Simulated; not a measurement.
## Energy landscape near a Tl$_{3}$S structure

Theory: DFT PBEsol, scalar-relativistic, plane waves, PAW.

Settings: cutoff 420 eV, Γ-centred mesh 12×12×12 on the computed 4-atom cell, Gaussian smearing of 0.10 eV; no spin polarisation.

Reference cell:

```yaml
crystal:
  lattice:
    - [-2.35097, 2.35097, 5.14280]
    - [2.35097, -2.35097, 5.14280]
    - [2.35097, 2.35097, -5.14280]
  atoms:
    - { symbol: Tl, position: [0.75000, 0.25000, 0.50000] }
    - { symbol: Tl, position: [0.25000, 0.75000, 0.50000] }
    - { symbol: Tl, position: [0.50000, 0.50000, 0.00000] }
    - { symbol: S, position: [0.00000, 0.00000, 0.00000] }
```

Each variant moves atoms of this cell by the vectors given, if any (Å), and then applies a symmetric strain (tensor components, Cartesian axes). The reference cell isn't relaxed at this level. Energies are per atom at zero smearing, counted from the lowest variant. Pressure is positive in compression.

1. strain (xx yy zz yz xz xy, %) 0.89 0.89 3.89 0.00 0.00 0.00
2. no strain; moves: Tl1 (0.000, 0.000, 0.150)
3. strain (xx yy zz yz xz xy, %) 2.58 2.58 1.08 0.00 0.00 0.00

Q: Order the variants by energy, lowest first.

A: 2 (0.0 meV/atom), 1 (36.2 meV/atom), 3 (40.3 meV/atom).

Q: Order them by pressure, highest first.

A: 2 (-2.77 GPa), 1 (-4.06 GPa), 3 (-4.18 GPa).

Spin–orbit coupling is left out, which can shift energies with elements as heavy as these. Spin polarisation was left out, and a magnetic state may lie lower.

Timing: 3 timed runs behind this (PBEsol single point; inputs of 4 atoms) took 17 to 44 s of wall time each, on one thread (processor not recorded). The program was a development build.
